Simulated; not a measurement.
Te₂Rh (P-3m1)

All numbers below come from DFT PBE+D3(BJ), scalar-relativistic, plane waves, PAW.

Plane waves to 420 eV, a k mesh through Γ of 12×12×8 on the computed 3-atom cell and Gaussian smearing (0.10 eV); no spin polarisation.

The structure is relaxed at this level of theory with its symmetry kept. Whether it is the stable form of this composition wasn't checked.

```cif
data_structure
_symmetry_space_group_name_H-M 'P 1'
_symmetry_Int_Tables_number 1
_cell_length_a 3.9159
_cell_length_b 3.9159
_cell_length_c 5.2660
_cell_angle_alpha 90.000
_cell_angle_beta 90.000
_cell_angle_gamma 120.000
_cell_volume 69.93
loop_
_atom_site_label
_atom_site_type_symbol
_atom_site_fract_x
_atom_site_fract_y
_atom_site_fract_z
_atom_site_occupancy
Te1 Te 0.33333 0.66667 0.26150 1
Te2 Te 0.66667 0.33333 0.73850 1
Rh1 Rh 0.00000 0.00000 0.00000 1
```

```
Space group                                       : P-3m1 (No. 164)
Volume per atom                                   : 23.31 Å³
Kohn–Sham band gap                                : none (metal)
Density of states at the Fermi level              : 1.65 states/eV per cell
Löwdin character within 0.5 eV of the Fermi level : Te 5p 66 %, Rh 4d 27 %
Bulk modulus                                      : 65 GPa
Its pressure derivative                           : 7.7
Bader charges (e)                                 : Te (2 in the cell) 0.14, Rh (1 in the cell) -0.28
```

Spin-orbit coupling is left out, which matters for the bands of heavy elements.

Wall-clock times with 3 atoms in the input, where recorded: PBE+D3(BJ) fixed-volume relaxation (7 runs), 49 to 71 s each; PBE+D3(BJ) single point, 62 s; PBE+D3(BJ) cell relaxation, 1.8 min. They ran on one thread of Arm Neoverse V2. Launch command: `dft run input.yaml --threads 1 --pin off --max-ram 2560MiB --backend cpu --events-out ev --progress --plain --runs-dir out`. The times give a sense of scale, and aren't a controlled comparison. The hosts were shared, and the program was a development build.
